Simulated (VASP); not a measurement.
A run of VASP 6.6.1 is set up as follows.

INCAR

```
SYSTEM = AgO2
PREC = Accurate ; ENCUT = 520
EDIFF = 1E-6 ; ISMEAR = 0
SIGMA = 0.1 ; LREAL = .False.
LASPH = .True. ; NELM = 100
ALGO = Fast ; ISIF = 2
LWAVE = .False. ; LCHARG = .False.
GGA = PE ; NBANDS = 32
```

File KPOINTS:

```
regular mesh
0
Gamma
  9 9 2
  0 0 0
```

POSCAR

```
AgO2
1.0
    2.9974347493      0.0000000000      0.0000000000
   -1.4987173747      2.5958546392      0.0000000000
    0.0000000000      0.0000000000     10.1951335683
Ag O
2 4
Direct
    0.3333333300      0.6666666700      0.7500000000
    0.6666666700      0.3333333300      0.2500000000
    0.3333333300      0.6666666700      0.3667400000
    0.3333333300      0.6666666700      0.1332600000
    0.6666666700      0.3333333300      0.8667400000
    0.6666666700      0.3333333300      0.6332600000
```

Potentials or basis: VASP PAW PBE potentials, release 64 (Ag, O).

The run is started by

```bash
$ cat potpaw_PBE.64/Ag/POTCAR potpaw_PBE.64/O/POTCAR > POTCAR
$ mpirun -np 1 vasp_std > vasp.out
```

**Question.** Estimate the pressure.

**Answer.** 13.6 GPa.

**Question.** Estimate the band gap on the k mesh.

**Answer.** None (metal or under the smearing width).

Forces on the atoms (eV/Å):
```
Ag   0.000  0.000  0.000
Ag   0.000  0.000  0.000
O    0.000  0.000  0.982
O    0.000  0.000 -0.982
O    0.000  0.000  0.982
O    0.000  0.000 -0.982
```

The PBE single point behind this (6 atoms in its input) took 55 s on one MPI rank of Intel Xeon Platinum 8488C (Sapphire Rapids). The host was shared, so the time is rough.
